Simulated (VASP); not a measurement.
Crystal: BaAs2Rh2.

```xyz
5
Lattice="-2.0306 2.0306 6.5302 2.0306 -2.0306 6.5302 2.0306 2.0306 -6.5302" Properties=species:S:1:pos:R:3 pbc="T T T"
Ba    0.0000    0.0000    0.0000
As    0.0000    0.0000    4.6333
As    0.0000    0.0000    8.4270
Rh    0.0000    2.0306    3.2651
Rh    2.0306    0.0000    3.2651
```

The cell is a database's computed one.

- Program: VASP 6.6.1
- Task: relaxation of cell and atoms
- Functional: PBEsol
- Potentials or basis: VASP PAW PBE potentials, release 64 (Ba_sv, As, Rh_pv)
- Cutoff: 600 eV
- k mesh: 12 × 12 × 12
- Occupations: gaussian, width 0.1 eV
- Spin: no spin polarisation

At the start: pressure -2.6 GPa; volume 21.54 Å³/atom.

**Question.** Where does the relaxation end?

**Answer.** Over 10 steps the energy falls by 6.2 meV/atom and the volume is 20.81 Å³/atom (-3.4 %); space group I4/mmm (No. 139, to 0.05 Å).

Step by step:
```
step  energy change (eV)  largest force (eV/Å)  pressure (GPa)  volume (Å³)
   1              0.0000                0.0134           -2.61       107.71
   2              0.0089                0.6965            3.46       102.32
   3             -0.0211                0.3121           -0.01       105.20
   4             -0.0276                0.1653            0.00       104.71
   5             -0.0303                0.0077            0.01       104.14
   6             -0.0307                0.0086           -0.04       104.14
   7             -0.0309                0.0096           -0.08       104.14
   8             -0.0309                0.0098           -0.09       104.14
   9             -0.0308                0.0300            0.21       103.89
  10             -0.0309                0.0024            0.00       104.06
```

Final structure:
```
Ba As Rh
1.0
    -2.01345    2.01345    6.41721
     2.01345   -2.01345    6.41721
     2.01345    2.01345   -6.41721
Ba As Rh
1 2 2
Cartesian
  0.0000 0.0000 0.0000
  2.0135 2.0135 -1.8338
  0.0000 0.0000 8.2510
  0.0000 2.0135 3.2086
  2.0135 0.0000 3.2086
```

Caveat: the PAW data sets were made with another functional, which shifts forces and pressure a little.

Cost: the PBEsol cell relaxation behind this (5 atoms in its input) took 2 h on one MPI rank of AMD EPYC 9R45 (Zen 5). Launch command: `mpirun -np 1 vasp_std > vasp.out`. The host was shared with other jobs, which can slow a run.
